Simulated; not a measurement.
TaRu: how much site disorder can heat buy?

These are results of DFT r2SCAN, scalar-relativistic, plane waves, PAW, not measurements.

Settings: cutoff 500 eV, Γ-centred mesh 6×5×5 on the computed 16-atom cell, Gaussian smearing of 0.10 eV; no spin polarisation.

The ordered crystal (P4/mmm, 15.72 Å³/atom, no gap on the mesh), relaxed at this level:

```cif
data_structure
_symmetry_space_group_name_H-M 'P4/mmm'
_symmetry_Int_Tables_number 123
_cell_length_a 3.0434
_cell_length_b 3.0434
_cell_length_c 3.3936
_cell_angle_alpha 90.000
_cell_angle_beta 90.000
_cell_angle_gamma 90.000
_cell_volume 31.43
loop_
_atom_site_label
_atom_site_type_symbol
_atom_site_symmetry_multiplicity
_atom_site_Wyckoff_symbol
_atom_site_fract_x
_atom_site_fract_y
_atom_site_fract_z
_atom_site_occupancy
Ta1 Ta 1 d 0.50000 0.50000 0.50000 1
Ru1 Ru 1 a 0.00000 0.00000 0.00000 1
```

The crystal stands on its own mesh of 14×14×12. The changed cells were relaxed on coarser meshes and computed once more on meshes like the one named, which can leave forces up to 0.25 eV/Å.

In a supercell of 16 atoms, with 8 Ru and 8 Ta sites, pairs of Ru and Ta were exchanged at random and each cell relaxed without symmetry:

```tsv
pairs	E − E(crystal) (eV a cell)	per pair (eV)	gap on mesh (eV)
1	0.47	0.47	0.00
2	2.08	1.04	0.00
```

Estimate the equilibrium share of Ta on Ru sites against temperature.

For dilute pairs, mass action gives x_A x_B = exp(−ΔE/k_BT) for the shares of wrong atoms on the two sublattices. Equal numbers of wrong atoms make x on the Ru sites √(8/8) exp(−ΔE/2k_BT). With ΔE = 0.47 eV from the most dilute cell: 1e-2 at 600 K, 7e-2 at 1000 K, over 0.1 (no longer dilute) at 1500 K. One per cent is reached near 590 K, so disorder frozen in from such temperatures can matter, if the crystal still stands there. One draw in a small cell holds the two wrong atoms close to each other and to their images, while the law wants them far apart, so ΔE is uncertain by tenths of an eV, in stiff covalent crystals by an eV or more; vibrations are left out.

Do the pairs interact, and at what temperature would the most disordered cell pay for itself?

The cost per pair goes from 0.47 to 1.04 eV, so they raise each other's cost. Choosing 2 of 8 and 2 of 8 sites gives ln Ω = 6.7, so energy and entropy balance at T = ΔE/(k_B ln Ω) = 2.08 eV / (6.7 k_B) ≈ 3600 K; a small cell undercounts Ω and short-range order lowers the energy, while the ordered crystal gains entropy from its own antisites, so this gives only the scale of a transition.

Cost: 5 runs of about 64 core-minutes in all (earlier runs that led there not counted), on AMD EPYC 7R43 (Zen 3) (shared hosts).